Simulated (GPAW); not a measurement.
Crystal: AlAs.

```
As Al
1.0
     0.00000    2.83040    2.83040
     2.83040    0.00000    2.83040
     2.83040    2.83040    0.00000
As Al
1 1
Direct
  0.75000 0.75000 0.75000
  0.00000 0.00000 0.00000
```

```yaml
Program: GPAW 26.7.0
Task: relaxation of cell and atoms
Functional: revPBE
Potentials_or_basis: the program's PAW data sets (release 1.2.1) made for this functional
Cutoff: 600 eV
Basis: pw
k_mesh: 8 × 8 × 8
Occupations: fermi-dirac, width 0.05 eV
Spin: no spin polarisation
```

At the start: pressure 4.1 GPa; volume 22.67 Å³/atom.

Q: Where does the relaxation end?

A: Over 3 steps the energy falls by 16.1 meV/atom and the volume is 23.93 Å³/atom (+5.5 %); space group F-43m (No. 216, to 0.05 Å).

Step by step:
```csv
step,energy change (eV),largest force (eV/Å),pressure (GPa),volume (Å³)
1,0.0000,0.0000,4.12,45.35
2,-0.0129,0.0000,3.12,45.92
3,-0.0323,0.0000,0.18,47.85
```

Final structure:
```yaml
crystal:
  lattice:
    - [0.00000, 2.88159, 2.88159]
    - [2.88159, 0.00000, 2.88159]
    - [2.88159, 2.88159, 0.00000]
  atoms:
    - { symbol: As, position: [0.75000, 0.75000, 0.75000] }
    - { symbol: Al, position: [0.00000, 0.00000, 0.00000] }
```

Caveat: the real-space grid changes only in steps as the cell moves.

Run time: the revPBE cell relaxation behind this (2 atoms in its input) took 23 s (wall time) on one thread of Arm Neoverse V2. The host was shared with other jobs.
